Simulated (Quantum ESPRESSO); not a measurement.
**CuO (Tenorite): equation of state with LDA**

Crystal: CuO (Tenorite).

```
Cu O
1.0
     2.34185   -1.71130    0.00000
     2.34185    1.71130    0.00000
    -0.85003    0.00000    5.05787
Cu O
2 2
Direct
  0.50000 0.00000 0.50000
  0.00000 0.50000 0.00000
  0.41840 0.58160 0.75000
  0.58160 0.41840 0.25000
```

```
Program                     : Quantum ESPRESSO 7.5
Task                        : equation of state
Functional                  : LDA
Potentials or basis         : GBRV 1.5 LDA
Cutoff                      : 762 eV
Density cutoff              : 6095 eV
k mesh                      : 10 × 10 × 5
Occupations                 : fermi-dirac, width 0.05 eV
Spin                        : no spin polarisation
Form of the LDA correlation : PZ81
Mixing beta                 : 0.5
Most SCF iterations         : 120
SCF threshold               : 8e-10 Ry
```

The equilibrium volume is 9.70 Å³/atom and the bulk modulus at fixed shape and positions is 207 GPa. The pressure derivative of the bulk modulus is 4.7.

Energy against volume, from the lowest point:
```tsv
volume (Å³/atom)	energy (meV/atom)
9.527	1.95
9.730	0.00
9.932	3.43
10.135	11.65
10.338	24.13
10.540	40.37
10.743	59.96
```

All runs of the series together: 20 min on 2 threads of Intel(R) Xeon(R) Processor @ 2.50GHz (Skylake/Cascade Lake), with other jobs on the host.

Caveat: the cell was scaled at fixed shape and fractional positions, which overstates the stiffness of a crystal with free parameters, most of all of layers and chains; the run has no spin polarisation.
